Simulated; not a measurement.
# MnPd: the cost of one run

Method: DFT PBE, scalar-relativistic, plane waves, PAW.

1 further run of the same task is left out (set aside as unsound or not needed).

## (1) The starting structure

Symmetry: P4/mmm, No. 123, tetragonal system. Conventional cell: a = 2.877 Å, b = 2.877 Å, c = 3.585 Å, α = 90.00°, β = 90.00°, γ = 90.00°. Around Mn (site symmetry 4/mmm) lie 8 Pd at 2.71 Å and 4 Mn at 2.88 Å. Pd (site symmetry 4/mmm) has 8 Mn at 2.71 Å and 4 Pd at 2.88 Å as nearest neighbours.

As a file:

```
Mn Pd
1.0
     2.87700    0.00000    0.00000
     0.00000    2.87700    0.00000
     0.00000    0.00000    3.58500
Mn Pd
1 1
Cartesian
  0.0000 0.0000 0.0000
  1.4385 1.4385 1.7925
```

The cell is the deposited one, not relaxed. An earlier run on this cell at PBE gave 2.50 GPa at 14.837 Å³/atom (12×12×10 mesh), no gap, moments in the atoms' spheres Mn 3.88; Pd 0.36 μB.

## (2) Exchange couplings, spin waves and anisotropy by the force theorem

Input file input.yaml:

```yaml
crystal:
  lattice:
    - [2.8769997588, 0.0, 0.0]
    - [0.0, 2.8769997588, 0.0]
    - [0.0, 0.0, 3.5849996993]
  atoms:
    - { symbol: Mn, position: [0.0, 0.0, 0.0], spin: 4.27 }
    - { symbol: Pd, position: [0.5, 0.5, 0.5] }
basis:
  ecutwfc: 420
  ecutrho_ratio: 4
kpoints:
  mp_grid: { grid: [10, 10, 8] }
  band_path:
    path:
      - [[0.0, 0.0, 0.0], [0.0, 0.5, 0.0], [0.5, 0.5, 0.0], [0.0, 0.0, 0.0], [0.0, 0.0, 0.5], [0.0, 0.5, 0.5], [0.5, 0.5, 0.5], [0.0, 0.0, 0.5]]
      - [[0.0, 0.5, 0.0], [0.0, 0.5, 0.5]]
      - [[0.5, 0.5, 0.0], [0.5, 0.5, 0.5]]
    npoints: 6
hamiltonian:
  xc: pbe
scf:
  occupations: { method: gaussian, width: 0.05 }
  lower_state_search: "off"
output:
  forces: true
  stress: true
  eigenvalues: true
  populations: true
  eigenstates:
    nscf_kmesh: { grid: [10, 10, 8] }
    top_band: c38
    exchange_couplings: { magnetic: [{ site: 0 }] }
    magnetocrystalline_anisotropy: {}
magnetization:
  spin_polarized: true
checkpoint:
  read: start.run
  write: ck
  compress: false
  write_wavefunctions: false
  write_every: 100000
```

start.run is the folder with the converged state of an earlier run on this cell.

Started as:

```sh
dft run input.yaml --threads 4 --pin off --max-ram 9216MiB --backend cpu --events-out ev --progress --plain --runs-dir out
```

What time and memory should one allow on 4 threads of AMD EPYC 7R43 (Zen 3), shared host?

About 61 s, with a peak of 0.99 GiB.
